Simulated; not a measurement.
# Symmetry broken, then relaxed in ZrO2

These are results of DFT r2SCAN, scalar-relativistic, plane waves, PAW, not measurements. The runs took a 500 eV cutoff, a Γ-centred 6×6×4 mesh and Gaussian smearing (0.05 eV). No spin polarisation. Energies are free energies at this smearing, counted from the undisturbed cell; pressure is positive in compression.

The starting cell (relaxed at this level; this fluorite-type form isn't the usual structure):

```
CELL_PARAMETERS angstrom
0.00000 -2.54472 -2.54472
0.00000 2.54472 -2.54472
5.08944 0.00000 0.00000
ATOMIC_POSITIONS crystal
Zr 0.50000 0.50000 0.50000
Zr 0.00000 0.00000 0.00000
O 0.00000 0.50000 0.75000
O 0.50000 0.00000 0.25000
O 0.00000 0.50000 0.25000
O 0.50000 0.00000 0.75000
```

The atoms are displaced (Å, in the unstrained cell):

| atom | ux | uy | uz |
| --- | --- | --- | --- |
| Zr1 | 0.090 | 0.113 | 0.396 |
| Zr2 | -0.090 | -0.113 | -0.396 |
| O3 | 0.151 | -0.142 | -0.315 |
| O4 | -0.151 | 0.142 | 0.315 |
| O5 | 0.244 | -0.145 | -0.008 |
| O6 | -0.244 | 0.145 | 0.008 |

Cell and atoms are then relaxed.

Problem. Does the relaxation return to the undisturbed structure?

Solution. No. It ends 29.6 meV/atom below it. The disturbance itself cost 985.5 meV/atom. The final space group reads P4_2/nmc (tolerance 0.05 Å) and the volume changes by 2.90 %.

Final structure:

```
Zr O
1.0
     0.00051   -2.54663   -2.54663
     0.00020    2.54668   -2.54667
     5.22915   -0.00031   -0.00072
Zr O
2 4
Direct
  0.49990 0.50007 0.50000
  0.00012 0.99997 0.00000
  0.99999 0.50001 0.80329
  0.50001 0.99997 0.19670
  0.00000 0.49998 0.30330
  0.49997 0.00001 0.69670
```

The relaxation, step by step (energy from the first step; small jumps at an unchanged geometry come where the plane waves are selected anew for the new cell):

```csv
step,ΔE (meV/atom),largest force component (eV/Å),pressure (GPa)
1,0.0,11.532,64.99
2,-760.9,4.066,12.99
3,-958.6,1.664,9.62
4,-999.3,0.295,-4.79
5,-1013.9,0.013,-0.30
6,-1014.8,0.009,-0.15
7,-1014.8,0.001,-0.02
8,-1015.1,0.001,-0.05
```

Cost: 3 runs of about 9.5 core-minutes in all, on Intel Xeon Processor @ 2.50GHz (Skylake/Cascade Lake) (shared hosts).